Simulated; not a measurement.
Input and command of a calculation (plane waves; scalar-relativistic PAW potentials unless the input names others):

```yaml
crystal:
  lattice:
    - [3.86549234, 0.0, 0.0]
    - [0.0, 3.86549234, 0.0]
    - [0.0, 0.0, 5.45560781]
  atoms:
    - { symbol: Al, position: [0.5411587999, 0.5411587999, 0.5] }
    - { symbol: Ga, position: [0.0024687859, 0.0024687859, 0.0] }
    - { symbol: P, position: [-0.0375333274, 0.4961221839, 0.2503912] }
    - { symbol: P, position: [0.4961221839, -0.0375333274, 0.7496088] }
basis:
  ecutwfc: 420
kpoints:
  mp_grid: { grid: [8, 8, 6] }
hamiltonian:
  xc: pbesol
  hubbard: { sites: [{ species: Al, l: p, u_eff: -5.0 }] }
scf:
  occupations: { method: gaussian, width: 0.05 }
  max_iter: 50
output:
  forces: true
  eigenvalues: true
  stress: true
```

```bash
dft run input.yaml --threads 2 --pin off --max-ram 5120MiB --backend cpu --events-out ev --progress --plain --runs-dir out
```

Abridged log:
```
Basis set: ecut = 420 eV, 1611 PW (Γ), exchange–correlation on 54×54×80 points (8 copies of the dense FFT grid, shifted against one another)
Bands: 17, of which v1, the nominal top of the filled ones, is band 13 counted from 1 (12 counted from 0)
Symmetry: 2 space group operations
k-points: 114 of 384 (time reversal used)
SCF iter   1: F=—  HF=-5752.935325 eV  |F-HF|=—  |Δ(HF+E_count)|=         —  Δρ=4.31e-2  dr2=1.48e0  ethr=3.10e-3  ⟨swp⟩=6.9  Hψ=12243  notcnv=0
SCF iter   2: F=—  HF=-5752.222790 eV  |F-HF|=—  |Δ(HF+E_count)|=   7.13e-1  Δρ=1.92e-2  dr2=3.42e-1  ethr=3.10e-3  ⟨swp⟩=3.3  Hψ=4371  notcnv=0
SCF iter   3: F=—  HF=-5752.100656 eV  |F-HF|=—  |Δ(HF+E_count)|=   1.22e-1  Δρ=8.59e-3  dr2=1.19e-1  ethr=1.31e-3  ⟨swp⟩=4.3  Hψ=4599  notcnv=0
SCF iter   4: F=—  HF=-5752.053289 eV  |F-HF|=—  |Δ(HF+E_count)|=   4.74e-2  Δρ=1.76e-3  dr2=3.63e-3  ethr=4.59e-4  ⟨swp⟩=4.0  Hψ=4653  notcnv=0
SCF iter   5: F=—  HF=-5752.052253 eV  |F-HF|=—  |Δ(HF+E_count)|=   1.04e-3  Δρ=4.57e-4  dr2=1.14e-4  ethr=1.40e-5  ⟨swp⟩=2.9  Hψ=3862  notcnv=0
SCF iter   6: F=—  HF=-5752.052251 eV  |F-HF|=—  |Δ(HF+E_count)|=   2.01e-6  Δρ=8.19e-5  dr2=4.53e-6  ethr=4.38e-7  ⟨swp⟩=2.7  Hψ=3002  notcnv=0
SCF iter   7: F=—  HF=-5752.052252 eV  |F-HF|=—  |Δ(HF+E_count)|=   6.17e-7  Δρ=3.41e-5  dr2=8.04e-7  ethr=1.74e-8  ⟨swp⟩=2.0  Hψ=3422  notcnv=0
SCF iter   8: F=-5752.052252 eV  HF=-5752.052252 eV  |F-HF|=7.41e-9  |Δ(HF+E_count)|=   3.27e-7  Δρ=6.82e-6  dr2=2.86e-8  ethr=3.85e-10  ⟨swp⟩=5.7  Hψ=11332  notcnv=0
SCF 1 converged in 8 iterations: F = -5752.052252 eV  dr2 = 2.86e-8
SCF converged after 8 iterations
Free energy (F): -5752.052252 eV
Harris-Foulkes:  -5752.052252 eV  (|F-HF|=7.41e-9)
Internal energy: -5752.052252 eV  (E = F + TS)
E sigma→0 (E₀):  -5752.052252 eV
Fermi energy:    6.408569 eV
--- Forces (eV/Å), atoms counted from 1 ---
  atom   1  Al    -2.89359443    -2.89359443     0.00000000
  atom   2  Ga    -0.41357686    -0.41357686     0.00000000
  atom   3  P      3.13143359     0.17573395    -1.10936608
  atom   4  P      0.17573395     3.13143359     1.10936608
--- Stress (GPa, compression-positive) ---
        1.766030      -1.579543      -6.168691
       -1.579543       1.766030       6.168691
       -6.168683       6.168683       4.967021
  P = ⅓ Tr σ = 2.8330 GPa (28.330 kbar)
Occupation matrices written to <dir>
```

**Question.** What is wrong with this input?

**Answer.** The fault is an enormous or negative U (hamiltonian.hubbard: not typed → {"sites": [{"species": "Al", "l": "p", "u_eff": -5.0}]}, the first being the value of the sound run). Setting it back cures it. The run converged all the same, with an energy at zero smearing 800 meV/atom below the reference's (the Hamiltonian itself differs), pressure 2.83 GPa, largest force 4.092 eV/Å, gap on the mesh 0.51 eV, so convergence alone doesn't show that an input is right. A reference run from the same start on usual settings converged with pressure 3.42 GPa, largest force 4.044 eV/Å, gap on the mesh 0.62 eV.

Time: 20 s on 2 threads of Intel(R) Xeon(R) Platinum 8259CL CPU @ 2.50GHz (Skylake/Cascade Lake), with other jobs on the host, peak memory 0.61 GiB.